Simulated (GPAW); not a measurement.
The system is SiC (Moissanite 3C).

```
CELL_PARAMETERS angstrom
3.08157 0.00000 0.00000
1.54079 2.66872 0.00000
1.54079 0.88957 2.51609
ATOMIC_POSITIONS crystal
Si 0.00000 0.00000 0.00000
C 0.75000 0.75000 0.75000
```

Base run:

- Program: GPAW 26.7.0
- Functional: C09-vdW
- Potentials or basis: GPAW PAW data sets (gpaw-data 1.2.1)
- Cutoff: 800 eV
- Basis: pw
- k mesh: 10 × 10 × 10
- Occupations: fermi-dirac, width 0.05 eV
- Spin: no spin polarisation

Its results: band gap on the k mesh 1.33 eV, indirect (least direct gap 4.52 eV).

Task: After a change of settings the same cell gave: band gap on the k mesh 1.70 eV, indirect (least direct gap 5.05 eV). Which change was it?
A. functional from C09-vdW to SCAN
B. functional from C09-vdW to LDA; potentials or basis from GPAW PAW data sets (gpaw-data 1.2.1) to the program's PAW data sets (release 1.2.1) made for this functional
C. functional from C09-vdW to revPBE; potentials or basis from GPAW PAW data sets (gpaw-data 1.2.1) to the program's PAW data sets (release 1.2.1) made for this functional
D. functional from C09-vdW to revTPSS; band points from 100 to 80

Result: A.

Not every run made on this cell is shown here.

Run times: 6 timed runs behind this (inputs of 2 atoms) needed 21 s to 2.6 min of wall time each (median 34 s), on one thread of various AMD EPYC, Arm Neoverse and Intel Xeon processors. Among them: LDA band structure, 21 s; SCAN band structure, 2.6 min. This isn't a like-for-like benchmark. The hosts were shared, so the times are rough.
